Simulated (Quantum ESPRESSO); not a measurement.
# CsSnBr3 (Pm-3m) in Quantum ESPRESSO: a series of runs

Aim: see how the results for CsSnBr3 move with the level of theory and the settings. Levels: PBEsol, PBE. Tasks: single point.

All numbers are computed with Quantum ESPRESSO 7.5; they aren't measurements. Logs are shortened: lines on timing, memory, paths and dates and some standing lists are left out, and cuts for length are marked.

## 1. Starting point

The structure is cubic, space group Pm-3m (No. 221). Conventional cell: a = 5.839 Å, b = 5.839 Å, c = 5.839 Å, α = 90.00°, β = 90.00°, γ = 90.00°. Around Cs (site symmetry m-3m) lie 12 Br at 4.13 Å. Sn (site symmetry m-3m) is surrounded by 6 Br at 2.92 Å. Br (site symmetry 4/mmm) has 2 Sn at 2.92 Å as nearest neighbours.

The cell is a database's computed one.

## 2. Single point, PBEsol

File pw.in:

```
&CONTROL
  calculation = 'scf'
  prefix = 'pwscf'
  outdir = './tmp'
  pseudo_dir = './pseudo'
  tprnfor = .true.
  tstress = .true.
  disk_io = 'low'
/
&SYSTEM
  ibrav = 0
  nat = 5
  ntyp = 3
  ecutwfc = 68
  ecutrho = 544
  nbnd = 31
  occupations = 'smearing'
  smearing = 'fd'
  degauss = 0.00367493
/
&ELECTRONS
  conv_thr = 1d-09
  electron_maxstep = 120
  mixing_beta = 0.5
/
ATOMIC_SPECIES
Cs   132.9055 cs_pbesol_v1.uspp.F.UPF
Sn   118.7100 sn_pbesol_v1.4.uspp.F.UPF
Br    79.9040 br_pbesol_v1.4.uspp.F.UPF
CELL_PARAMETERS angstrom
   5.8390056100    0.0000000000    0.0000000000
   0.0000000000    5.8390056100    0.0000000000
   0.0000000000    0.0000000000    5.8390056100
ATOMIC_POSITIONS crystal
Cs     0.0000000000    0.0000000000    0.0000000000
Sn     0.5000000000    0.5000000000    0.5000000000
Br     0.0000000000    0.5000000000    0.5000000000
Br     0.5000000000    0.5000000000    0.0000000000
Br     0.5000000000    0.0000000000    0.5000000000
K_POINTS automatic
5 5 5 0 0 0
```

File pp_density.in:

```
&INPUTPP
  prefix = 'pwscf'
  outdir = './tmp'
  filplot = 'density.dat'
  plot_num = 0
/
&PLOT
  nfile = 1
  filepp(1) = 'density.dat'
  iflag = 3
  output_format = 6
  fileout = 'density.cube'
/
```

File pp_potential.in:

```
&INPUTPP
  prefix = 'pwscf'
  outdir = './tmp'
  filplot = 'potential.dat'
  plot_num = 11
/
&PLOT
  nfile = 1
  filepp(1) = 'potential.dat'
  iflag = 3
  output_format = 6
  fileout = 'potential.cube'
/
```

Potentials or basis: GBRV 1.5 PBEsol.

Run with:

```
> OMP_NUM_THREADS=1 mpirun -n 2 pw.x -nk 2 -in pw.in > pw.out
> OMP_NUM_THREADS=1 mpirun -n 1 pp.x -in pp_density.in > pp_density.out
> OMP_NUM_THREADS=1 mpirun -n 1 pp.x -in pp_potential.in > pp_potential.out
```

pw.out:

```text
This program is part of the open-source Quantum ESPRESSO suite
     for quantum simulation of materials; please cite
         "P. Giannozzi et al., J. Phys.:Condens. Matter 21 395502 (2009);
         "P. Giannozzi et al., J. Phys.:Condens. Matter 29 465901 (2017);
         "P. Giannozzi et al., J. Chem. Phys. 152 154105 (2020);
     in publications or presentations arising from this work. More details at

     Message from routine setup:
     using ibrav=0 with symmetry is DISCOURAGED, use correct ibrav instead

     K-points division:     npool     =       2
     Subspace diagonalization in iterative solution of the eigenvalue problem:
     a serial algorithm will be used

     G-vector sticks info
     --------------------
     sticks:   dense  smooth     PW     G-vecs:    dense   smooth      PW
     Sum        5249    2617    725               287777   101673   14771

     Using Slab Decomposition

     bravais-lattice index     =            0
     lattice parameter (alat)  =      11.0341  a.u.
     unit-cell volume          =    1343.4245 (a.u.)^3
     number of atoms/cell      =            5
     number of atomic types    =            3
     number of electrons       =        44.00
     number of Kohn-Sham states=           31
     kinetic-energy cutoff     =      68.0000  Ry
     charge density cutoff     =     544.0000  Ry
     scf convergence threshold =      1.0E-09
     mixing beta               =       0.5000
     number of iterations used =            8  plain     mixing
     Exchange-correlation= SLA  PW   PSX  PSC
                           (   1   4  10   8   0   0   0)

     celldm(1)=  11.034121  celldm(2)=   0.000000  celldm(3)=   0.000000
     celldm(4)=   0.000000  celldm(5)=   0.000000  celldm(6)=   0.000000

     crystal axes: (cart. coord. in units of alat)
               a(1) = (   1.000000   0.000000   0.000000 )
               a(2) = (   0.000000   1.000000   0.000000 )
               a(3) = (   0.000000   0.000000   1.000000 )

     reciprocal axes: (cart. coord. in units 2 pi/alat)
               b(1) = (  1.000000  0.000000  0.000000 )
               b(2) = (  0.000000  1.000000  0.000000 )
               b(3) = (  0.000000  0.000000  1.000000 )

     PseudoPot. # 1 for Cs read from file:
     cs_pbesol_v1.uspp.F.UPF
     Pseudo is Ultrasoft + core correction, Zval =  9.0
     Generated by new atomic code, or converted to UPF format
     Using radial grid of  905 points,  6 beta functions with:
                l(1) =   0
                l(2) =   0
                l(3) =   1
                l(4) =   1
                l(5) =   2
                l(6) =   2
     Q(r) pseudized with  6 coefficients,  rinner =    1.500   1.500   1.500
                                                       1.500   1.500

     PseudoPot. # 2 for Sn read from file:
     sn_pbesol_v1.4.uspp.F.UPF
     Pseudo is Ultrasoft + core correction, Zval = 14.0
     Generated by new atomic code, or converted to UPF format
     Using radial grid of  891 points,  6 beta functions with:
                l(1) =   0
                l(2) =   0
                l(3) =   1
                l(4) =   1
                l(5) =   2
                l(6) =   2
     Q(r) pseudized with  8 coefficients,  rinner =    1.350   1.350   1.350
                                                       1.350   1.350

     PseudoPot. # 3 for Br read from file:
     br_pbesol_v1.4.uspp.F.UPF
     Pseudo is Ultrasoft + core correction, Zval =  7.0
     Generated by new atomic code, or converted to UPF format
     Using radial grid of  879 points,  6 beta functions with:
                l(1) =   0
                l(2) =   0
                l(3) =   1
                l(4) =   1
                l(5) =   2
                l(6) =   2
     Q(r) pseudized with  8 coefficients,  rinner =    1.200   1.200   1.200
                                                       1.200   1.200

     atomic species   valence    mass     pseudopotential
     Cs                9.00   132.90550     Cs( 1.00)
     Sn               14.00   118.71000     Sn( 1.00)
     Br                7.00    79.90400     Br( 1.00)

     48 Sym. Ops., with inversion, found

   Cartesian axes

     site n.     atom                  positions (alat units)
         1        Cs     tau(   1) = (   0.0000000   0.0000000   0.0000000  )
         2        Sn     tau(   2) = (   0.5000000   0.5000000   0.5000000  )
         3        Br     tau(   3) = (   0.0000000   0.5000000   0.5000000  )
         4        Br     tau(   4) = (   0.5000000   0.5000000   0.0000000  )
         5        Br     tau(   5) = (   0.5000000   0.0000000   0.5000000  )

     number of k points=    10  Fermi-Dirac smearing, width (Ry)=  0.0037
                       cart. coord. in units 2pi/alat
        k(    1) = (   0.0000000   0.0000000   0.0000000), wk =   0.0160000
        k(    2) = (   0.0000000   0.0000000   0.2000000), wk =   0.0960000
        k(    3) = (   0.0000000   0.0000000   0.4000000), wk =   0.0960000
        k(    4) = (   0.0000000   0.2000000   0.2000000), wk =   0.1920000
        k(    5) = (   0.0000000   0.2000000   0.4000000), wk =   0.3840000
        k(    6) = (   0.0000000   0.4000000   0.4000000), wk =   0.1920000
        k(    7) = (   0.2000000   0.2000000   0.2000000), wk =   0.1280000
        k(    8) = (   0.2000000   0.2000000   0.4000000), wk =   0.3840000
        k(    9) = (   0.2000000   0.4000000   0.4000000), wk =   0.3840000
        k(   10) = (   0.4000000   0.4000000   0.4000000), wk =   0.1280000

     Dense  grid:   287777 G-vectors     FFT dimensions: (  81,  81,  81)

     Smooth grid:   101673 G-vectors     FFT dimensions: (  60,  60,  60)

     Initial potential from superposition of free atoms

     starting charge      42.9622, renormalised to      44.0000
     Starting wfcs are   34 randomized atomic wfcs

     Self-consistent Calculation

     iteration #  1     ecut=    68.00 Ry     beta= 0.50
     Davidson diagonalization with overlap
     ethr =  1.00E-02,  avg # of iterations =  2.0

     Threshold (ethr) on eigenvalues was too large:
     Diagonalizing with lowered threshold

     Davidson diagonalization with overlap
     ethr =  4.10E-04,  avg # of iterations =  7.4

     total energy              =    -343.75036689 Ry
     estimated scf accuracy    <       0.19595612 Ry

     iteration #  2     ecut=    68.00 Ry     beta= 0.50
     Davidson diagonalization with overlap
     ethr =  4.45E-04,  avg # of iterations =  2.3

     total energy              =    -343.79342209 Ry
     estimated scf accuracy    <       0.01284934 Ry

     iteration #  3     ecut=    68.00 Ry     beta= 0.50
     Davidson diagonalization with overlap
     ethr =  2.92E-05,  avg # of iterations =  9.7

     total energy              =    -343.79583508 Ry
     estimated scf accuracy    <       0.00186192 Ry

     iteration #  4     ecut=    68.00 Ry     beta= 0.50
     Davidson diagonalization with overlap
     c_bands:  1 eigenvalues not converged
     ethr =  4.23E-06,  avg # of iterations = 11.6

     total energy              =    -343.79659936 Ry
     estimated scf accuracy    <       0.00014441 Ry

     iteration #  5     ecut=    68.00 Ry     beta= 0.50
     Davidson diagonalization with overlap
     ethr =  3.28E-07,  avg # of iterations =  5.5

     total energy              =    -343.79666486 Ry
     estimated scf accuracy    <       0.00001200 Ry

     iteration #  6     ecut=    68.00 Ry     beta= 0.50
     Davidson diagonalization with overlap
     ethr =  2.73E-08,  avg # of iterations =  6.4

     total energy              =    -343.79667579 Ry
     estimated scf accuracy    <       0.00000195 Ry

     iteration #  7     ecut=    68.00 Ry     beta= 0.50
     Davidson diagonalization with overlap
     ethr =  4.44E-09,  avg # of iterations =  8.9

     total energy              =    -343.79667827 Ry
     estimated scf accuracy    <       0.00000032 Ry

     iteration #  8     ecut=    68.00 Ry     beta= 0.50
     Davidson diagonalization with overlap
     ethr =  7.22E-10,  avg # of iterations = 11.2

     total energy              =    -343.79667875 Ry
     estimated scf accuracy    <       0.00000002 Ry

     iteration #  9     ecut=    68.00 Ry     beta= 0.50
     Davidson diagonalization with overlap
     ethr =  4.34E-11,  avg # of iterations = 13.4

     total energy              =    -343.79667880 Ry
     estimated scf accuracy    <          1.2E-09 Ry

     iteration # 10     ecut=    68.00 Ry     beta= 0.50
     Davidson diagonalization with overlap
     ethr =  2.74E-12,  avg # of iterations = 13.1

     End of self-consistent calculation

          k = 0.0000 0.0000 0.0000 ( 12797 PWs)   bands (ev):

   -17.8047 -17.6902 -17.6902 -17.6608 -17.6608 -17.6608 -11.2161 -10.6882
   -10.6882  -4.5786  -4.5786  -4.5786  -1.8866  -0.8358  -0.8358  -0.8358
     1.4280   1.4280   1.4280   1.5592   1.5592   1.5592   6.5512   7.6480
     7.6480   8.2820   8.2820   8.2820   9.2958   9.2958   9.2958

          k = 0.0000 0.0000 0.2000 ( 12745 PWs)   bands (ev):

   -17.8043 -17.6902 -17.6881 -17.6609 -17.6609 -17.6608 -11.1781 -10.7374
   -10.6875  -4.5738  -4.5736  -4.5736  -2.4575  -0.8049  -0.8049   0.0143
     1.3732   1.3732   1.3788   1.5108   1.5108   1.5897   6.9457   7.8728
     7.9563   8.1100   8.4284   8.5074   8.5074   9.2939   9.2939

          k = 0.0000 0.0000 0.4000 ( 12709 PWs)   bands (ev):

   -17.8036 -17.6902 -17.6846 -17.6610 -17.6610 -17.6608 -11.0871 -10.8467
   -10.6863  -4.5662  -4.5655  -4.5655  -2.9216  -0.7516  -0.7516   0.6893
     1.2671   1.2671   1.3029   1.4503   1.4503   2.1831   6.2213   7.8233
     8.4617   8.5785   8.7081   8.7081   8.8356   9.6895   9.7993

          k = 0.0000 0.2000 0.2000 ( 12747 PWs)   bands (ev):

   -17.8039 -17.6891 -17.6870 -17.6609 -17.6609 -17.6608 -11.1418 -10.7552
   -10.7140  -4.5813  -4.5691  -4.5655  -2.8615  -0.7686  -0.3561   0.2485
     1.1577   1.3320   1.4427   1.4435   1.6167   1.6456   7.2429   7.7753
     7.9051   8.2093   8.2376   8.4863   8.7224   9.1913   9.2832

          k = 0.0000 0.2000 0.4000 ( 12736 PWs)   bands (ev):

   -17.8033 -17.6888 -17.6839 -17.6610 -17.6610 -17.6609 -11.0535 -10.8477
   -10.7229  -4.5781  -4.5683  -4.5616  -3.2666  -0.7050  -0.1314   0.6139
     1.0877   1.2382   1.3602   1.4130   1.6185   2.3366   6.0655   7.6355
     8.1215   8.5013   8.6013   8.7947   9.1095   9.5755   9.7665

          k = 0.0000 0.4000 0.4000 ( 12688 PWs)   bands (ev):

   -17.8028 -17.6874 -17.6817 -17.6611 -17.6610 -17.6609 -10.9678 -10.8594
   -10.8035  -4.5879  -4.5819  -4.5553  -3.6448  -0.6216   0.4872   0.7099
     1.0765   1.1884   1.2121   1.3175   1.8510   2.9549   5.7624   5.9251
     8.3352   8.6148   9.0144   9.2840   9.4532   9.5340   9.6497

          k = 0.2000 0.2000 0.2000 ( 12716 PWs)   bands (ev):

   -17.8036 -17.6870 -17.6870 -17.6609 -17.6609 -17.6609 -11.1080 -10.7542
   -10.7542  -4.5817  -4.5817  -4.5572  -3.1962  -0.3178  -0.3178   0.3783
     1.1120   1.1120   1.5898   1.6038   1.6038   1.6402   7.3770   7.5625
     7.5625   8.0471   8.3757   8.3757   9.1877   9.1878   9.4273

          k = 0.2000 0.2000 0.4000 ( 12708 PWs)   bands (ev):

   -17.8030 -17.6870 -17.6835 -17.6610 -17.6610 -17.6609 -11.0247 -10.8479
   -10.7525  -4.5837  -4.5824  -4.5624  -3.5659  -0.2485   0.0319   0.5983
     0.9146   1.1120   1.5047   1.5753   1.6666   2.4362   5.9056   7.3676
     7.5102   8.2380   8.7535   8.8786   9.4980   9.6006   9.8051

          k = 0.2000 0.4000 0.4000 ( 12711 PWs)   bands (ev):

   -17.8024 -17.6852 -17.6817 -17.6611 -17.6610 -17.6610 -10.9513 -10.8578
   -10.8175  -4.5963  -4.5933  -4.5721  -3.9171  -0.0528   0.5426   0.7052
     0.8429   0.9890   1.5516   1.5932   1.8551   3.0257   5.5899   5.7648
     7.2402   8.4934   9.0158   9.0241   9.2856   9.5168   9.9974

          k = 0.4000 0.4000 0.4000 ( 12733 PWs)   bands (ev):

   -17.8019 -17.6817 -17.6817 -17.6612 -17.6612 -17.6611 -10.9094 -10.8553
   -10.8553  -4.6100  -4.6100  -4.6004  -4.2530   0.6233   0.6852   0.6852
     0.8791   0.8791   1.8315   1.8315   1.8785   3.4790   5.3134   5.3134
     5.7463   8.2240   8.8547   8.8547   8.8671   9.9149   9.9149

     the Fermi energy is     4.3798 ev

!    total energy              =    -343.79667880 Ry
     estimated scf accuracy    <          1.2E-10 Ry
     smearing contrib. (-TS)   =      -0.00000000 Ry
     internal energy E=F+TS    =    -343.79667880 Ry

     The total energy is F=E-TS. E is the sum of the following terms:
     one-electron contribution =    -125.83593277 Ry
     hartree contribution      =      81.54066270 Ry
     xc contribution           =    -131.57098765 Ry
     ewald contribution        =    -167.93042109 Ry

     convergence has been achieved in  10 iterations

     Forces acting on atoms (cartesian axes, Ry/au):

     atom    1 type  1   force =     0.00000000    0.00000000    0.00000000
     atom    2 type  2   force =     0.00000000    0.00000000    0.00000000
     atom    3 type  3   force =     0.00000000    0.00000000    0.00000000
     atom    4 type  3   force =     0.00000000    0.00000000    0.00000000
     atom    5 type  3   force =     0.00000000    0.00000000    0.00000000

     Total force =     0.000000     Total SCF correction =     0.000000

     Computing stress (Cartesian axis) and pressure

          total   stress  (Ry/bohr**3)                   (kbar)     P=       -9.31
  -0.00006327   0.00000000   0.00000000           -9.31        0.00        0.00
   0.00000000  -0.00006327   0.00000000            0.00       -9.31        0.00
   0.00000000   0.00000000  -0.00006327            0.00        0.00       -9.31

=------------------------------------------------------------------------------=
   JOB DONE.
=------------------------------------------------------------------------------=
```

Wall time 1.9 min (2 MPI ranks of Arm Neoverse V2, shared host); peak memory 1.3 GiB.

What came out:

- Free energy: -4677.5921 eV
- Pressure: -0.9 GPa
- Band gap on the k mesh: 1.83 eV, direct

Levels at points of the mesh, in eV from the valence-band top:
```csv
k point,band 18,band 19,band 20,band 21,band 22,band 23,band 24,band 25,band 26,band 27
"(0.00, 0.00, 0.00)",-2.05,-2.05,-1.92,-1.92,-1.92,3.07,4.17,4.17,4.80,4.80
```

Caveat: spin-orbit coupling is left out, which moves the levels of the heavy elements; an odd mesh through Γ misses points on the zone boundary, where band edges often lie.

(Continued in part 2 of 2.)
